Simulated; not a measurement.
Geometry optimisation: input, command and trajectory.

```yaml
crystal:
  lattice:
    - [2.9554850337, 0.0, 0.0]
    - [-1.4777425168, 2.5595251197, 0.0]
    - [0.0, 0.0, 3.307212767]
  atoms:
    - { symbol: Mg, position: [0.0, 0.0, 0.0] }
    - { symbol: B, position: [0.3333333333, 0.6666666667, 0.5] }
    - { symbol: B, position: [0.6666666667, 0.3333333333, 0.5] }
basis:
  ecutwfc: 420
kpoints:
  mp_grid: { grid: [18, 18, 12] }
hamiltonian:
  xc: pbesol
scf:
  occupations: { method: gaussian, width: 0.1 }
output:
  forces: true
  stress: true
  eigenvalues: true
  write_density: true
  write_potential: true
  elf: true
  volumetric_format: npy
relax:
  adjacent_minimum: "off"
  f_tol: 0.01
  max_steps: 30
  cell: { stress_tol: 0.1, fix: [volume] }
```

```bash
dft run input.yaml --threads 1 --pin off --max-ram 2560MiB --backend cpu --events-out ev --progress --plain --runs-dir out
```

These are results of DFT PBEsol, scalar-relativistic, plane waves, PAW, not measurements.

The volume is held at 0.88 times that of the relaxed cell.

Of 4 frames 3 are shown, positions in Å and forces in eV/Å; the SCF threshold varies from step to step. Steps run on the plane waves of an earlier cell, with a Pulay correction in the pressure. The basis is chosen afresh for the last frame, the zero of the energies, and at times for earlier ones too; energy and pressure step there, also at an unchanged geometry.

```xyz
3
Lattice="2.9555 0.0000 0.0000 -1.4777 2.5595 0.0000 0.0000 0.0000 3.3072" Properties=species:S:1:pos:R:3:forces:R:3 pbc="T T T" step=1 free_energy_over_end_meV_per_atom=0.32 pressure_GPa=24.06
Mg    0.0000    0.0000    0.0000    0.0000    0.0000    0.0000
B     0.0000    1.7064    1.6536    0.0000    0.0000    0.0000
B     1.4777    0.8532    1.6536    0.0000    0.0000    0.0000
3
Lattice="2.9614 0.0000 0.0000 -1.4807 2.5647 0.0000 0.0000 0.0000 3.2940" Properties=species:S:1:pos:R:3:forces:R:3 pbc="T T T" step=2 free_energy_over_end_meV_per_atom=0.01 pressure_GPa=23.75
Mg    0.0000    0.0000    0.0000    0.0000    0.0000    0.0000
B     0.0000    1.7098    1.6470    0.0000    0.0000    0.0000
B     1.4807    0.8549    1.6470    0.0000    0.0000    0.0000
3
Lattice="2.9626 0.0000 0.0000 -1.4813 2.5657 0.0000 0.0000 0.0000 3.2914" Properties=species:S:1:pos:R:3:forces:R:3 pbc="T T T" step=4 free_energy_over_end_meV_per_atom=0.00 pressure_GPa=23.70
Mg    0.0000    0.0000    0.0000    0.0000    0.0000    0.0000
B     0.0000    1.7104    1.6457    0.0000    0.0000    0.0000
B     1.4813    0.8552    1.6457    0.0000    0.0000    0.0000
```

Time: 22 s on 1 thread of Arm Neoverse V1, with other jobs on the host, peak memory 0.36 GiB.